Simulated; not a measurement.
Charge transition levels of the Mn on the Ga site in GaAs, term by term

Method: DFT LDA, scalar-relativistic, plane waves, PAW. (420 eV cutoff, 2×2×2 k-mesh, Gaussian smearing of 0.02 eV, collinear spin)

Host crystal, relaxed:

```
Ga As
1.0
     0.00000    2.80169    2.80169
     2.80169    0.00000    2.80169
     2.80169    2.80169    0.00000
Ga As
1 1
Cartesian
  0.0000 0.0000 0.0000
  4.2025 4.2025 4.2025
```

The Mn on the Ga site was set at (0.000, 0.000, 0.000) of the host cell, in a supercell of 54 sites (1188 Å³), relaxed at fixed cell in each charge q, from a start with the atoms near it displaced at random. The host's Kohn–Sham gap is 0.49 eV and its static dielectric constant 15.8 (mean). For each charge: the supercell's free energy over the neutral one with q electrons exchanged at the valence band top, F(q) − F(0) + qE_v; the image-charge term; and the term that aligns the potential far from the defect with the host's.

```tsv
q	F(q) − F(0) + qE_v (eV)	image charge (eV)	alignment (eV)
0	0.000	0.000	0.000
-1	0.341	0.124	-0.015
```

Question: Add the terms and find the levels between neighbouring charges, ε(q/q′) = [A(q′) − A(q)]/(q − q′), with and without the two corrections.

Answer: A(q): 0.000 eV for 0, 0.450 eV for -1.
```csv
level,corrected (eV over E_v),uncorrected (eV)
(0/-1),0.45,0.34
```

As a check, a point charge in a simple cubic cell of this volume has q²αe²/(2εL) = 0.122 q² eV (e² = 14.40 eV Å, α = 2.837, L = 10.59 Å); the shape of the real cell can change it somewhat. The term grows as q², so it pushes donor levels down and acceptor levels up.

Question: Which of these charges is lowest with the Fermi level at the valence band top, at mid-gap and at the conduction band bottom?

Answer: The line A(q) + qE_F that lies lowest gives the charge: 0 at E_F = 0.00 eV, 0 at E_F = 0.24 eV, -1 at E_F = 0.49 eV. In charge 0 the cell has partly filled levels, from a carrier spread over the host's bands, a defect level that the small cell broadens into a band, or a degenerate defect level, so the levels beside it are doubtful. Charges beyond those computed could lie lower near the band edges.

Cost: 3 runs of about 5.4 core-hours in all, on Intel Xeon Processor @ 2.50GHz (Skylake/Cascade Lake) (shared hosts).